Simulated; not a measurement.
# Band structure of SnPt

```
Sn Pt
1.0
     4.10140    0.00000    0.00000
    -2.05070    3.55192    0.00000
     0.00000    0.00000    5.44050
Sn Pt
2 2
Direct
  0.33333 0.66667 0.25000
  0.66667 0.33333 0.75000
  0.00000 0.00000 0.00000
  0.00000 0.00000 0.50000
```

Atom numbers follow the list: Sn1, Sn2, Pt3, Pt4.

The cell comes from COD entry 1537667, which wasn't checked; take it as a given geometry.

No spin–orbit coupling, which matters for the heavy atoms here.

Method: DFT, PBE, all-electron LAPW, scalar-relativistic.

Settings: a Γ-centred 9×9×6 k mesh, Fermi–Dirac smearing of 0.08 eV, basis error target 0.5 meV/atom, no spin polarisation.

Points in fractions of the reciprocal vectors of this cell: Γ (0, 0, 0), M (0.5, 0, 0), K (0.333, 0.333, 0), A (0, 0, 0.5), L (0.5, 0, 0.5), H (0.333, 0.333, 0.5). The path joins them by straight lines in the order Γ–M–K–Γ–A–L–H–A–L; legs that retrace an earlier one aren't tabulated. Energies are in eV from the Fermi level.

(1) List the levels at M between -20 and 7 eV.

(2) List the levels at L between -20 and 7 eV.

(3) List the levels at K between -20 and 7 eV.

(4) What is the band gap?

Answers

(1) -8.96, -8.18, -6.93, -5.39, -5.27, -4.53, -3.33, -3.31, -2.84, -2.35, -2.09, -1.97, -1.91, -1.81, -1.45, 1.13, 2.72, 5.25, 5.82, 6.23, 6.62.

(2) -8.28 (×2), -5.94 (×2), -4.36 (×2), -4.12 (×2), -3.02 (×2), -2.97 (×2), -2.59 (×2), 1.70 (×2), 3.52 (×2), 5.79 (×2).

(3) -8.17 (×2), -7.26, -5.48 (×2), -4.35, -3.87 (×2), -2.78 (×2), -2.37, -2.01 (×2), -0.93, 0.61 (×2), 2.48 (×2), 3.49.

(4) none: bands cross the Fermi level, a metal.

The run behind this (4 atoms in its input) took 3.2 min of wall time on one thread of Arm Neoverse V1, with a peak memory of 0.88 GiB. Command: `dft run input.yaml --threads 1 --pin off --max-ram 3072MiB --backend cpu --events-out ev --progress --plain --runs-dir out`. The host was shared, so the time is rough. The program was a development build.
